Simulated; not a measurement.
Trial inputs on AlNi3

All trials start from this input:

```yaml
crystal:
  lattice:
    - [3.5230547267, 0.0, 0.0]
    - [0.0, 3.5230547267, 0.0]
    - [0.0, 0.0, 3.5230547267]
  atoms:
    - { symbol: Al, position: [0.0, 0.0, 0.0] }
    - { symbol: Ni, position: [0.0, 0.5, 0.5], spin: 2.0 }
    - { symbol: Ni, position: [0.5, 0.0, 0.5], spin: 2.0 }
    - { symbol: Ni, position: [0.5, 0.5, 0.0], spin: 2.0 }
basis:
  ecutwfc: 420
kpoints:
  mp_grid: { grid: [4, 4, 4] }
hamiltonian:
  xc: pbe
scf:
  occupations: { method: gaussian, width: 0.1 }
  lower_state_search: "off"
output:
  forces: true
  stress: true
  eigenvalues: true
  populations: true
magnetization:
  spin_polarized: true
```

Command:

```bash
dft run input.yaml --threads 1 --pin off --max-ram 1331MiB --backend cpu --events-out ev --progress --plain --runs-dir out
```

The run converges in 15 SCF iterations on 10 irreducible k-points: pressure 6.71 GPa, no gap, cell moment 0.00 μB. It warns that the starting moments were lost.

Settings here are deliberately varied, not converged. Each trial's input is given as a difference from the reference's; energies are extrapolated to zero smearing where there is one, and pressure is positive in compression.

Trial 1:

```diff
 crystal:
   atoms:
-    - { symbol: Ni, position: [0.0, 0.5, 0.5], spin: 2.0 }
-    - { symbol: Ni, position: [0.5, 0.0, 0.5], spin: 2.0 }
-    - { symbol: Ni, position: [0.5, 0.5, 0.0], spin: 2.0 }
+    - { symbol: Ni, position: [0.0, 0.5, 0.5] }
+    - { symbol: Ni, position: [0.5, 0.0, 0.5] }
+    - { symbol: Ni, position: [0.5, 0.5, 0.0] }
 basis:
-  ecutwfc: 420
+  ecutwfc: 430
 kpoints:
-  mp_grid: { grid: [4, 4, 4] }
+  mp_grid: { grid: [3, 1, 1], shift: [0.5, 0.5, 0.5] }
 hamiltonian:
+  hubbard: { sites: [{ species: Ni, l: d, u_eff: 7.1 }] }
 scf:
-  lower_state_search: "off"
+  max_iter: 300
 output:
-  populations: true
-magnetization:
-  spin_polarized: true
```

The run converges in 17 SCF iterations on 2 irreducible k-points: pressure 21.94 GPa, no gap. It warns that the count of filled bands differs between k-points; that the mesh lowers the symmetry. Under a U the state reached may not be the lowest.

Trial 2:

```diff
 crystal:
   atoms:
-    - { symbol: Ni, position: [0.0, 0.5, 0.5], spin: 2.0 }
-    - { symbol: Ni, position: [0.5, 0.0, 0.5], spin: 2.0 }
-    - { symbol: Ni, position: [0.5, 0.5, 0.0], spin: 2.0 }
+    - { symbol: Ni, position: [0.0, 0.5, 0.5] }
+    - { symbol: Ni, position: [0.5, 0.0, 0.5] }
+    - { symbol: Ni, position: [0.5, 0.5, 0.0] }
 basis:
-  ecutwfc: 420
+  ecutwfc: 500
 kpoints:
-  mp_grid: { grid: [4, 4, 4] }
+  mp_grid: { grid: [1, 1, 1] }
 hamiltonian:
-  xc: pbe
+  xc: r2scan
 scf:
-  occupations: { method: gaussian, width: 0.1 }
-  lower_state_search: "off"
+  occupations: { method: fixed }
+  self_checks: high
+  max_iter: 67
 output:
-  populations: true
+  dos: {}
-magnetization:
-  spin_polarized: true
```

The program refuses the input:

```text
Error: inconsistent input (scf.occupations.method, magnetization): a σ = 0 step fill (method: fixed, or a smearing width below the step floor) cannot realise an odd electron count (57) without a locked total moment — the per-k integer fill puts the same N_el/2 bands in each spin channel …
```

Next try, with these keys changed back:

```diff
 scf:
-  occupations: { method: fixed }
+  occupations: { method: gaussian, width: 0.1 }
```

The run converges in 15 SCF iterations on 1 irreducible k-point: pressure 28.24 GPa, no gap.